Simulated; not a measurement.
**NaNbO3 (Pm-3m) under strain**

NaNbO3 (started from an entry of an open crystallographic database), relaxed with r2SCAN. Space group Pm-3m (No. 221), cubic; conventional cell a = 3.948 Å, 12.31 Å³ an atom. Na has 12 O at 2.79 Å; Nb has 6 O at 1.97 Å; O has 2 Nb at 1.97 Å and 4 Na at 2.79 Å.

The axes x, y and z are those of this cell:
```xyz
5
Lattice="3.9484 0.0000 0.0000 0.0000 3.9484 0.0000 0.0000 0.0000 3.9484" Properties=species:S:1:pos:R:3 pbc="T T T"
Na    0.0000    0.0000    0.0000
Nb    1.9742    1.9742    1.9742
O     1.9742    1.9742    0.0000
O     0.0000    1.9742    1.9742
O     1.9742    0.0000    1.9742
```

Unstrained: PBE gives an indirect gap of 1.699 eV, from R to Γ; the least direct gap is 2.452 eV at Γ. With r2SCAN the valence top lies at R and the conduction bottom at Γ, 2.086 eV higher; the smallest vertical gap, at Γ, is 2.883 eV. The HSE06 gap is indirect, 2.958 eV (R to Γ), below the direct gap of 3.808 eV at Γ. Meshes: PBE 6×6×6, r2SCAN 6×6×6, HSE06 4×4×4. Strains are changes of length per length. After each strain the atoms were relaxed again with r2SCAN within the symmetry that the strain leaves, so tilts or polar shifts that break it weren't tested; points keep the names that they have in the unstrained zone. Spin-unpolarised throughout; all numbers are computed.

Changes of the least gap in eV (an overlap counts as a negative gap):
```json
{"strain": "epitaxial -5.26 % in the xy plane, free normal strain +2.12 %", "volume change (%)": "-8.3", "space group": "P4/mmm", "PBE": "+0.192", "r2SCAN": "+0.215", "HSE06": "+0.244", "energy rise, r2SCAN (meV/atom)": "125.6"}
{"strain": "uniaxial +1.36 % along z", "volume change (%)": "+1.4", "space group": "P4/mmm", "PBE": "-0.037", "r2SCAN": "-0.044", "HSE06": "-0.048", "energy rise, r2SCAN (meV/atom)": "3.0"}
{"strain": "uniaxial +3.06 % along x", "volume change (%)": "+3.1", "space group": "P4/mmm", "PBE": "-0.080", "r2SCAN": "-0.095", "HSE06": "-0.106", "energy rise, r2SCAN (meV/atom)": "14.3"}
```

Epitaxial -5.26 % in the xy plane, free normal strain +2.12 %. HSE06: the gap goes from 2.958 to 3.202 eV (+0.244 eV). Stress change with r2SCAN, compression positive: xx +35.16, yy +35.16, zz +0.01 GPa.

Uniaxial +1.36 % along z, other directions held. HSE06: the gap goes from 2.958 to 2.910 eV (-0.048 eV). Stress change with r2SCAN, compression positive: xx -1.02, yy -1.02, zz -5.60 GPa.

Uniaxial +3.06 % along x, other directions held. HSE06: the gap goes from 2.958 to 2.852 eV (-0.106 eV). Stress change with r2SCAN, compression positive: xx -11.52, yy -2.21, zz -2.21 GPa.

The runs are scalar-relativistic, without spin-orbit coupling.

The meshes of the hybrids are coarse, so their gaps aren't converged to the digits shown.

Wall-clock times with 5 atoms in the input: PBE single point (4 runs), 1.6 to 2.7 s each; r2SCAN single point (4 runs), 3.5 to 5.7 s each; HSE06 single point (4 runs), 32 to 45 s each. They ran on 4 threads of Arm Neoverse N1. Launch command: `dft run input.yaml --threads 4 --pin off --max-ram 4608MiB --backend cpu --events-out ev --progress --plain --runs-dir out`. The times give a sense of scale, and aren't a controlled comparison. The hosts were shared, so the times are rough. The program was a development build.
